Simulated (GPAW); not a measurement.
# MgSe in GPAW: the effect of dispersion

MgSe:

```
Se Mg
1.0
     0.00000    2.72550    2.72550
     2.72550    0.00000    2.72550
     2.72550    2.72550    0.00000
Se Mg
1 1
Cartesian
  2.7255 2.7255 2.7255
  0.0000 0.0000 0.0000
```

Alike in all runs:

```yaml
Program: GPAW 26.7.0
Task: relaxation of cell and atoms
Functional: PBEsol
Potentials_or_basis: PAW data sets generated in the run's folder for this functional
Cutoff: 800 eV
Basis: pw
k_mesh: 8 × 8 × 8
Occupations: fermi-dirac, width 0.05 eV
Spin: no spin polarisation
```

Each run relaxes the cell or the atoms first.

Q: One run gave: relaxed volume 20.25 Å³/atom; gap on the mesh 1.78 eV. Which dispersion did it use?
A. D3(BJ)
B. D3(BJ)-ATM
C. none
D. D4
E. D3

A: C.

| dispersion | relaxed volume (Å³/atom) | gap on the mesh (eV) |
| --- | --- | --- |
| none | 20.25 | 1.78 |
| D3 | 19.83 | 1.81 |
| D3(BJ) | 19.41 | 1.84 |
| D3(BJ)-ATM | 19.53 | 1.83 |
| D4 | 19.84 | 1.81 |

Caveats: the real-space grid changes only in steps as the cell moves; the relaxation stopped at its first step, so nothing moved (some runs).

A k mesh can miss the band edges.

A gap of «none» marks a metal or a gap under the smearing width.

Runs at the PBE level aren't shown here.

Time and hardware: 5 timed runs behind this (inputs of 2 atoms) needed 15 to 51 s of wall time each (median 31 s), on one thread of Intel Xeon 6975P-C (Granite Rapids). Of these: PBEsol cell relaxation, 15 s; PBEsol+D3(BJ) cell relaxation, 30 s; PBEsol+D3 cell relaxation, 31 s; PBEsol+D4 cell relaxation, 51 s. This isn't a like-for-like benchmark. The hosts were shared with other jobs.
